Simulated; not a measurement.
CrB: strain energy, fitted

CrB, Cmcm, a = 2.904 Å, b = 7.795 Å, c = 2.901 Å. The structure is a COD entry; whether it is the stable form wasn't checked. The program: r2SCAN, PAW, 500 eV, Γ-centred 12×6×12 mesh on 8 atoms, Gaussian smearing 0.10 eV; no spin polarisation. Series: uniaxial strain along c, with a, b and atoms relaxed; x is the strain in per cent. y is the free energy over the unstrained cell, V0 = 8.209 Å³/atom.

| x (%) | y (meV/atom) |
| --- | --- |
| -4.0 | ? |
| -2.0 | 5.98 |
| 0.0 | 0.00 |
| 2.0 | 5.54 |
| 4.0 | 21.45 |

**Question.** Fit y = c2 x² + c3 x³ to the other rows, turn c2 into a modulus, and predict the missing energy.

**Answer.** Least squares on the rows shown. y = 1.4421 x² − 0.025427 x³. In eV per unit strain² c2 is 14.42; this is Young's modulus along the axis (E = ½ Y V0 ε²): 2 × 14.42 × 160.2 / (8.209) = 563 GPa. The unstrained cell keeps some stress along the strain, worth a slope of -0.03 meV/atom per %, which the form leaves out. At x = -4.0 the fit asked for gives 24.70 meV/atom. The run gave 24.39 meV/atom, so the fit is 0.31 meV/atom too high, 1.3 % of the span of the series, against an rms of 0.02 meV/atom on the fitted rows. The row lies outside the fitted range. With a term in x⁴ added, a fit to the same known rows (none to spare) predicts 24.97 meV/atom, further off still.

Spin polarisation was left out, and a magnetic state may lie lower.

Wall time of the runs with 8 atoms in the input, where recorded: r2SCAN single point, 76 s; r2SCAN cell relaxation (4 runs), 4.9 to 7.3 min each. They ran on one thread of Arm Neoverse V1. The times give a sense of scale, and aren't a controlled comparison. The hosts were shared, so the times are rough. The program was a development build.
